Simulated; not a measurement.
## Structures of In₂S₃: which is lowest?

Plane-wave DFT with scalar-relativistic PAW potentials, cutoff 420 eV, Γ-centred meshes chosen by cell and gap, Gaussian smearing with energies taken to zero width. Every cell was relaxed (cell and atoms) in a run of its own, within the symmetry of its start. Functional: PBEsol.

Relaxed structures (starts from databases or built by putting these elements on another compound's sites):
A. P-3m1, 5 atoms in the computed cell, a = 3.788 Å, c = 9.247 Å; sites (symmetry × multiplicity) In 3m. × 2, S -3m. × 1 + 3m. × 2; start: built
B. R-3c, 10 atoms in the computed cell, a = 6.574 Å, c = 17.610 Å; sites (symmetry × multiplicity) In 3. × 12, S .2 × 18; start: database

Q: Rank them by energy. Could pressure change the order?

A:
| structure | group | E − E(lowest) (meV/atom) | V (Å³/atom) | gap on mesh (eV) |
| --- | --- | --- | --- | --- |
| B | R-3c | 0.0 | 21.97 | 0.45 |
| A | P-3m1 | 19.0 | 22.99 | 0.67 |

B is lowest, 19 meV/atom under A. The lowest is also the densest of these, so pressure wouldn't bring one of the others in at first order. Other structures may lie lower than all of these, and vibrations aren't counted.

Timing: of two timed runs behind this (PBEsol cell relaxation; inputs of 5 to 10 atoms), the shorter took 65 s of wall time and the longer 6.2 min, on 1 to 2 threads of Arm Neoverse V1 or Intel Xeon Platinum 8488C (Sapphire Rapids). The hosts were shared, so the times are rough. The program was a development build.
